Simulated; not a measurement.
The system is CuF2.

```
CELL_PARAMETERS angstrom
3.74701 0.00000 0.00000
0.00000 3.74701 0.00000
0.00000 0.00000 3.60731
ATOMIC_POSITIONS crystal
Cu 0.00000 0.00000 0.00000
F 0.00000 0.50000 0.00000
F 0.50000 0.00000 0.00000
```

The cell comes from a database or a generator and needn't be the stable form of this composition.

Base run:

| Item | Value |
| --- | --- |
| Program | unnamed code |
| Functional | r2SCAN |
| Potentials or basis | built-in PAW |
| Cutoff | 500 eV (not typed: the program's choice for these potentials) |
| k mesh | 7 × 7 × 7 |
| Occupations | fermi-dirac, width 0.05 eV |
| Spin | no spin polarisation |

Its results: band gap on the k mesh none (metal or under the smearing width); pressure -3.3 GPa.

**Question.** The run is repeated on the same cell with these changes: functional from r2SCAN to LDA; cutoff from 500 eV (not typed: the program's choice for these potentials) to 420 eV (not typed: the program's choice for these potentials). What comes out?

**Answer.** Band gap on the k mesh none (metal or under the smearing width); pressure -6.9 GPa.

Caveats: an odd number of electrons without spin polarisation forces a metal; a magnetic or distorted state may lie lower; the run has no spin polarisation; semilocal functionals often make such compounds metallic where correlation or magnetic order opens a gap, which also shifts bond lengths; the PAW data sets come from PBE, with cores solved anew for the run's functional, which leaves a small shift of forces and pressure.

Wall times with 3 atoms in the input: LDA band structure, 3.7 s; r2SCAN band structure, 6.7 s. They ran on 2 threads of AMD EPYC 7R43 (Zen 3). Launch command: `dft run input.yaml --threads 2 --pin off --max-ram 5632MiB --backend cpu --events-out ev --progress --plain --runs-dir out`. This isn't a like-for-like benchmark. The hosts were shared with other jobs. The program was a development build.
